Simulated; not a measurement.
# TaS2

Level of theory: DFT, PBE, scalar-relativistic, collinear spin; plane waves to 420 eV with PAW datasets, 10×10×2 k-mesh, Gaussian smearing of 0.05 eV; PAW files: the program's generated set soft_2.

```
CELL_PARAMETERS angstrom
3.34173 0.00000 0.00000
-1.67087 2.89403 0.00000
0.00000 0.00000 13.96941
ATOMIC_POSITIONS crystal
Ta 0.00000 0.00000 0.25000
Ta 0.00000 0.00000 0.75000
S 0.33333 0.66667 0.13811
S 0.66667 0.33333 0.63811
S 0.33333 0.66667 0.36189
S 0.66667 0.33333 0.86189
```

The chain of runs began from a cell as deposited in COD, expanded in volume. The relaxation kept the space group but changed the cell's proportions, one axis by 9 % at equal volume, so the results may not describe the measured structure.

Magnetic state: ferromagnetic, site spin moments Ta 0.16 μB.

The run above is the reference. The same cell was run again with other input settings; several of them aren't fit for production, so the rows show the settings' effect and aren't properties of the material.

```tsv
keys changed	outcome	ΔE (meV/atom)	P (GPa)	gap on the mesh (eV)	cell moment (μB)	largest force component (eV/Å)	SCF iterations	rough core-seconds	new warnings
none (reference)	converged	0.0	0.0	metal	0.72	0.001	–	–	–
basis.ecutwfc: 420 → "800 eV"	converged	-0.5	0.0	metal	0.72	0.000	11	25	–
scf.occupations.width: 0.05 → 0.025; hamiltonian.pseudopotentials: {"kind": "nc"}; kpoints.mp_grid.grid: [10, 10, 2] → [8, 8, 2]	converged	–	-17.7	metal	0.83	1.554	19	15	cutoff below recommended
scf.occupations.width: 0.05 → 0.2; scf.n_extra_bands: 4	converged	-0.5	0.0	metal	0.00	0.001	13	12	moment headroom below auto; seeded moment not kept
scf.mixing.preconditioner: "kerker_dos"; scf.algorithm: "density_mixing"	converged	0.0	0.0	metal	0.72	0.001	11	9	–
scf.n_extra_bands: 32; scf.lower_state_search: "off"; scf.algorithm: "density_mixing"	converged	0.0	0.0	metal	0.72	0.001	15	13	–
```

These changes also left energy (to 0.1 meV/atom), pressure, gap, moment and forces as in the reference: accuracy: "low".

ΔE is the energy with the smearing extrapolated to zero. It is left out where the change alters the Hamiltonian or the spin treatment. The varied runs start from atomic densities (corrected by the program's trained start where that serves), with the default search for lower states unless a row changes it, while the reference went on from a saved state, so a magnet may end in another state whatever the setting.

What happens with these changes: hamiltonian.xc: "pbe" → "r2scan"?

outcome converged, P (GPa) -0.9, gap on the mesh (eV) metal, cell moment (μB) 1.55, largest force component (eV/Å) 0.149, SCF iterations 18, rough core-seconds 21, new warnings cutoff below recommended.

What happens with these changes: hamiltonian.xc: "pbe" → "pbesol"?

outcome converged, P (GPa) -3.5, gap on the mesh (eV) metal, cell moment (μB) 0.22, largest force component (eV/Å) 0.314, SCF iterations 16, rough core-seconds 12.

Other pseudopotential files need their own cutoff; where it is too low, pressure and moments show the cutoff and not the files.

1 further run (cut off, refused for memory, with changed atoms or starts, or in doubt) is left out.

Of the reference: These numbers lack spin–orbit coupling. The run wasn't fully tested for a lower electronic state. So small a moment in a metal hangs on mesh and smearing, and semilocal functionals can overstate it, so the real crystal may have none. Site moments are of spin, integrated over atomic spheres. The structure is built of weakly bound layers, and this functional has no dispersion term, so their spacing and all that hangs on it (volume, the soft elastic constants, low modes, dielectric constants) are poorly given.

Hardware for the timed runs behind this: 4 threads of Intel Xeon 6975P-C (Granite Rapids). The hosts were shared, and the program was a development build.
